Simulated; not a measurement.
# BF3, one structure, two calculations

Cell: a Materials Project structure (computed, not necessarily an observed phase), atoms as given.

```
B F
1.0
     4.57649    0.00000    0.00000
     0.00000   13.48108    0.00000
    -2.25400    0.00000    6.76207
B F
8 24
Direct
  0.86141 0.86460 0.23401
  0.13859 0.36460 0.26599
  0.52004 0.11602 0.27704
  0.52004 0.38398 0.77704
  0.47996 0.61602 0.22296
  0.86141 0.63540 0.73401
  0.47996 0.88398 0.72296
  0.13859 0.13540 0.76599
  0.74506 0.72055 0.77057
  0.07879 0.63490 0.65009
  0.92121 0.13490 0.84991
  0.75785 0.55158 0.78584
  0.25494 0.22055 0.72943
  0.74914 0.14840 0.42956
  0.25086 0.64840 0.07044
  0.27910 0.42678 0.80450
  0.72090 0.92678 0.69550
  0.74506 0.77945 0.27057
  0.53707 0.37200 0.59632
  0.75785 0.94842 0.28584
  0.24215 0.05158 0.71416
  0.25086 0.85160 0.57044
  0.92121 0.36510 0.34991
  0.46293 0.62800 0.40368
  0.24215 0.44842 0.21416
  0.07879 0.86510 0.15009
  0.46293 0.87200 0.90368
  0.25494 0.27945 0.22943
  0.72090 0.57322 0.19550
  0.53707 0.12800 0.09632
  0.74914 0.35160 0.92956
  0.27910 0.07322 0.30450
```

Atom numbers follow the list; atoms alike are taken as one site, whose name carries the number of the first.

First run. Method: Kohn–Sham DFT, PBE, plane waves and PAW, scalar-relativistic, 420 eV cutoff, Γ-centred 5×2×3 k-points, Fermi–Dirac smearing 0.02 eV.

| site | atom | V_zz (10²¹ V/m²) | η |
| --- | --- | --- | --- |
| B1 | 1 | 2.48 | 0.09 |
| B3 | 3 | 2.49 | 0.08 |
| F9 | 9 | 14.60 | 0.51 |
| F10 | 10 | 13.68 | 0.59 |
| F12 | 12 | 14.70 | 0.52 |
| F14 | 14 | 14.44 | 0.52 |
| F16 | 16 | 13.70 | 0.58 |
| F19 | 19 | 14.12 | 0.47 |

Second run. The same atoms and settings, except that the functional is r2SCAN and the cutoff is 500 eV.

Q: What does the second run give?

A: 

```tsv
site	atom	V_zz	η	change of V_zz
B1	1	2.63	0.10	+0.15
B3	3	2.63	0.08	+0.14
F9	9	14.84	0.49	+0.24
F10	10	13.96	0.57	+0.28
F12	12	14.97	0.51	+0.27
F14	14	14.69	0.51	+0.25
F16	16	13.99	0.55	+0.29
F19	19	14.37	0.45	+0.25
```

The largest change of V_zz is on F16, from 13.70 to 13.99. In per cent, |V_zz| changes by +6 on B, +2 on F (all sites that start above 0.5).

For the second run: The largest force is 0.3 eV/Å, so the atoms aren't at the calculated equilibrium and relaxing them would move these values.

Time and hardware: of two timed runs behind this (inputs of 32 atoms), the shorter needed 1.9 min of wall time and the longer 3.4 min, on one thread of Arm Neoverse V1. Launch command: `dft run input.yaml --threads 1 --pin off --max-ram 2560MiB --backend cpu --events-out ev --progress --plain --runs-dir out`. The hosts were shared, and the program was a development build.
